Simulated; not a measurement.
Charge transition levels of the Cr on the Cd site in CdTe, term by term

All numbers below come from an electronic-structure code, DFT PBE, scalar-relativistic, plane waves, PAW. Run with 420 eV cutoff, 2×2×2 k-mesh, shifted by half a step, Gaussian smearing of 0.01 eV, collinear spin.

Host crystal, relaxed:

```
Cd Te
1.0
     2.33826   -4.04665    0.00000
     2.33826    4.04665    0.00000
     0.00000    0.00000    7.66661
Cd Te
2 2
Cartesian
  2.3383 -2.7008 7.6684
  2.3383 2.7008 3.8351
  2.3383 2.6942 6.7065
  2.3383 -2.6942 2.8732
```

The Cr on the Cd site was set at (0.834, 0.166, 0.000) of the host cell, in a supercell of 32 sites (1161 Å³), relaxed at fixed cell in each charge q, from a start with the atoms near it displaced at random. The host's Kohn–Sham gap is 0.61 eV and its static dielectric constant 12.0 (mean). For each charge: the supercell's free energy over the neutral one with q electrons exchanged at the valence band top, F(q) − F(0) + qE_v; the image-charge term; and the term that aligns the potential far from the defect with the host's.

Spin-orbit coupling is left out, which matters for the bands and energies of heavy elements.

| q | F(q) − F(0) + qE_v (eV) | image charge (eV) | alignment (eV) |
| --- | --- | --- | --- |
| +1 | -0.239 | 0.164 | -0.143 |
| 0 | 0.000 | 0.000 | 0.000 |
| -1 | 0.688 | 0.164 | 0.075 |

Task: Add the terms and find the levels between neighbouring charges, ε(q/q′) = [A(q′) − A(q)]/(q − q′), with and without the two corrections.

Result: A(q): -0.218 eV for +1, 0.000 eV for 0, 0.927 eV for -1.
```
 level corrected (eV over E_v) uncorrected (eV)
(+1/0)                     0.22              0.24
(0/-1)                     0.93              0.69
```

As a check, a point charge in a simple cubic cell of this volume has q²αe²/(2εL) = 0.162 q² eV (e² = 14.40 eV Å, α = 2.837, L = 10.51 Å); the shape of the real cell and the anisotropy of ε can change it somewhat. The term grows as q², so it pushes donor levels down and acceptor levels up. The program doubts the alignment for q = +1, -1, so levels beside it are uncertain by about that term.

Task: Which of these charges is lowest with the Fermi level at the valence band top, at mid-gap and at the conduction band bottom?

Result: The line A(q) + qE_F that lies lowest gives the charge: +1 at E_F = 0.00 eV, 0 at E_F = 0.31 eV, 0 at E_F = 0.61 eV. (0/-1) falls outside this Kohn–Sham gap, so the change of charge isn't reached within it; the real gap is usually wider and may hold a localised level, while a level that comes from a carrier in the host's bands only marks the band edge and moves with it. In charge 0 the cell has partly filled levels, from a carrier spread over the host's bands, a defect level that the small cell broadens into a band, or a degenerate defect level, so the levels beside it are doubtful. In charge -1 the extra carrier may sit in the host's bands, sampled away from their edge; a term of -0.31 eV would put the level beside it at that edge (it also undoes corrections that don't apply to a spread carrier) and isn't included above. Charges beyond those computed could lie lower near the band edges.

Task: The neutral defect forms at 1.67 eV with atoms taken from and returned to the elements. What are the formation energies at those three Fermi levels, and what share of sites would hold the defect at 1200 K with E_F at mid-gap, if the host still stood at that temperature?

Result: E_f = E_f(0) + A(q) + qE_F = 1.46, 1.67, 1.67 eV. In the dilute limit the share is exp(−E_f/k_BT) = exp(−1.675/0.1034) = 9.3×10⁻⁸, leaving out degeneracy and vibrational entropy. Both elements stand at their elemental potentials, a limit that the host or competing compounds often put out of reach. The small cell and the narrow Kohn–Sham gap leave errors of tenths of an eV or more, which change the share by orders of magnitude.

This wurtzite form isn't the usual stable structure of the compound.

Time and hardware: 7 of the runs behind this (inputs of 2 to 32 atoms) took 10 s to 4.4 min of wall time each (median 18 s), on 1 to 4 threads of AMD EPYC 9R45 (Zen 5) or Intel Xeon 6975P-C (Granite Rapids), where recorded. For example: PBE single point, 18 s on 4 threads; PBE relaxation (3 runs), 3.5 to 4.4 min each on 4 threads. Launch command of the longest: `dft run input.yaml --threads 4 --pin off --max-ram 10240MiB --backend cpu --events-out ev --progress --plain --runs-dir out`. Each time covers all that its run computed. Some machines were shared, so the times are rough. The program was a development build.
